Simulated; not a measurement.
## ZrS: a vibration from a frozen displacement

All numbers below come from DFT PBEsol, scalar-relativistic, plane waves, PAW. The runs took a 420 eV cutoff, a Γ-centred 12×12×12 mesh and Gaussian smearing (0.15 eV). No spin polarisation. Energies are free energies at this smearing, counted from the undisturbed cell; pressure is positive in compression.

The starting cell (relaxed at this level; it needn't be the usual structure):

```
Zr S
1.0
     5.16615    0.00000    0.00000
     0.00000   -5.16615    0.00000
     0.00000    0.00000   -5.16615
Zr S
4 4
Direct
  0.00000 0.00000 0.00000
  0.50000 0.50000 0.00000
  0.50000 0.00000 0.50000
  0.00000 0.50000 0.50000
  0.50000 0.00000 0.00000
  0.00000 0.50000 0.00000
  0.00000 0.00000 0.50000
  0.50000 0.50000 0.50000
```

Atom 1 (Zr) is moved by x along the Cartesian unit vector (-0.707, 0.707, 0.000); the cell and all other atoms stay fixed. The cell's volume is 137.88 Å³; the moved atoms weigh 91.224 u together and the others 401.912 u. Some rows repeat others by symmetry and weren't run.

```
  x (Å)  ΔE (meV/cell) total force on the moved atoms along the move (eV/Å) pressure (GPa)
-0.1000          20.46                                                0.4227          0.1607
-0.0833          14.05                                                0.3454          0.1007
-0.0667           8.93                                                0.2720          0.0519
-0.0333           2.20                                                0.1327         -0.0134
 0.0000           0.00                                                0.0000         -0.0351
 0.0333           2.20                                               -0.1327         -0.0134
 0.0667           8.93                                               -0.2720          0.0519
 0.0833          14.05                                               -0.3454          0.1007
 0.1000          20.46                                               -0.4227          0.1607
```

Task: What frequency belongs to this motion?

Result: The force constant is k = −dF/dx = 3.984 eV/Å², from the parabola through x = -0.0333, 0 and 0.0333. In every cell the moved atoms swing against the rest, so the mass is μ = m₁m₂/(m₁ + m₂) = 74.349 u, and ν̃ = 521.5 cm⁻¹ × √(|k|/μ) = 121 cm⁻¹. The pattern needn't be a normal mode: ν̃² is then a weighted mean of the squared nonzero frequencies at the zone centre of this cell, so it lies between the lowest and the highest of them.

Task: How far does the harmonic law reach?

Result: At x = -0.100 Å, kx²/2 = 19.92 meV against the computed 20.46 meV (+2.7 %): the well is still close to harmonic there.

Task: The pressure changes with x². What does that say about the frequency under compression?

Result: With E = k(V)x²/2, k ∝ V^(−2γ) and x scaling with the cell as V^(1/3), P − P0 = −∂E/∂V = (2γ − 2/3) ΔE/V. At x = 0.0667 Å, V(P − P0) = 137.88 × 0.08695 / 160.2 eV = 74.82 meV and ΔE = 8.93 meV, so γ = 1/3 + V(P − P0)/(2ΔE) = 4.52. This is the Grüneisen parameter of the motion under uniform scaling of the cell: shrinking the cell evenly by 1 % in volume raises the frequency by about 4.52 %.

In a metal these slopes depend on the k mesh and the smearing.

The zirconium atom sits in a single, slightly hardening well, yet the stiffness of that well depends strongly on volume. The two findings are compatible: inversion symmetry at the octahedral rocksalt site removes the odd terms in the displacement, but not the coupling of its square to strain. Moving the atom shortens some Zr–S contacts and lengthens others. Because overlap repulsion rises steeply at short range, the net effect is an outward push on the cell, so this motion favours thermal expansion.

A Grüneisen parameter of 4.52 is large for a rocksalt-type solid. This suggests that the restoring force is a modest remainder of strong repulsion and opposing electronic contributions, with compression shifting the balance towards repulsion. Cubic site symmetry makes the harmonic force constant the same in every direction, whereas the hardening may differ along the Zr–S bonds. The positive curvature doesn't establish dynamical stability, since an average over squared frequencies can conceal an unstable mode.

Timing: 5 of the runs behind this (PBEsol single point; inputs of 8 atoms) took 15 to 70 s of wall time each (median 68 s), on one thread of Intel Xeon 6975P-C (Granite Rapids). Launch command: `dft run input.yaml --threads 1 --pin off --max-ram 2560MiB --backend cpu --events-out ev --progress --plain --runs-dir out`. The hosts were shared with other jobs. The program was a development build.
